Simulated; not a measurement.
# Relaxed lattice of AlGa3N4 against the functional

Method: plane-wave DFT with PAW (420 eV, 500 eV for r²SCAN). Each run relaxes cell and atoms to zero pressure from this start:

```
Al Ga N
1.0
     4.47169    0.00000    0.00000
     0.00000    4.47169    0.00000
     0.00000    0.00000    4.47169
Al Ga N
1 3 4
Direct
  0.00000 0.00000 0.00000
  0.50000 0.50000 0.00000
  0.50000 0.00000 0.50000
  0.00000 0.50000 0.50000
  0.75571 0.75571 0.24429
  0.75571 0.24429 0.75571
  0.24429 0.75571 0.75571
  0.24429 0.24429 0.24429
```

| Item | Value |
| --- | --- |
| Γ-centred k-mesh | 6×6×6 |
| occupation rule | Gaussian smearing, 0.02 eV |
| spin treatment | unpolarised |

Lengths are those of the conventional cell, space group P-43m.

```csv
functional,a (Å),volume (Å³/atom),gap on mesh (eV)
LDA,4.427,10.85,2.56
PBEsol,4.468,11.15,2.29
PBE,4.511,11.48,2.15
r2SCAN,4.465,11.13,2.82
```

Cost: 4 runs of about 3.8 core-minutes in all, on Intel Xeon Processor @ 2.70GHz (shared hosts).